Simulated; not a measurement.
23Na NMR of the central transition in Na₂TiSi₄H₄O₁₃

Cell: a refined structure from the COD whose atoms were relaxed with PBE, the cell held.

Space group P42_12 (No. 90); a = 7.3740, c = 10.7090 Å.

```
site  Wyckoff  site symmetry       x       y       z
  Na       4d            2..  0.0000  0.0000  0.1653
  Ti       2c            4..  0.0000  0.5000  0.2164
  Si       8g              1  0.3206  0.2429  0.3537
   H       8g              1  0.1286  0.2811  0.0120
 O23       8g              1  0.2468  0.0386  0.3236
 O31       8g              1  0.2311  0.3879  0.2607
 O39       2c            4..  0.0000  0.5000  0.0546
 O41       4f            ..2  0.2872  0.2872  0.5000
 O45       4e            ..2  0.1501  0.1501  0.0000
```

One atom of each set is listed.

Method: Kohn–Sham DFT, PBE, plane waves and PAW, scalar-relativistic, 420 eV cutoff, Γ-centred 3×3×2 k-points, Fermi–Dirac smearing 0.02 eV.

23Na has I = 3/2 and Q = 104.0 mb (Pyykkö 2018); at 9.4 T its Larmor frequency is ν₀ = 105.9 MHz. Only the quadrupole interaction is simulated: positions count from each site's isotropic chemical shift, and J coupling is left out, as are shift anisotropy and dipolar coupling, which fast spinning averages.

Task: Simulate the second-order pattern (fast magic-angle spinning, Gaussian broadening 0.04 kHz) of site Na (6 O at 2.36–2.50 Å).

Result: The calculation gives C_Q = 1.84 MHz and η = 0.08, so ν_Q = 0.919 MHz and the centre of gravity lies at -7.54 ppm (-0.799 kHz).

(offset (kHz), height): (-2.067, 0), (-1.983, 3), (-1.900, 6), (-1.816, 6), (-1.733, 6), (-1.649, 6), (-1.565, 7), (-1.482, 7), (-1.398, 7), (-1.314, 19), (-1.231, 79), (-1.147, 64), (-1.063, 48), (-0.980, 43), (-0.896, 41), (-0.812, 41), (-0.729, 41), (-0.645, 43), (-0.561, 47), (-0.478, 55), (-0.394, 76), (-0.310, 100), (-0.227, 26), (-0.143, 0)

The entry's hydrogen positions were far off; the other atoms hardly move on relaxation.

Cost: the run behind this (48 atoms in its input) took 7.1 min of wall time on one thread of Arm Neoverse V2. The command was `dft run input.yaml --threads 1 --pin off --max-ram 3072MiB --backend cpu --events-out ev --progress --plain --runs-dir out`. The host was shared, so the time is rough. The program was a development build.
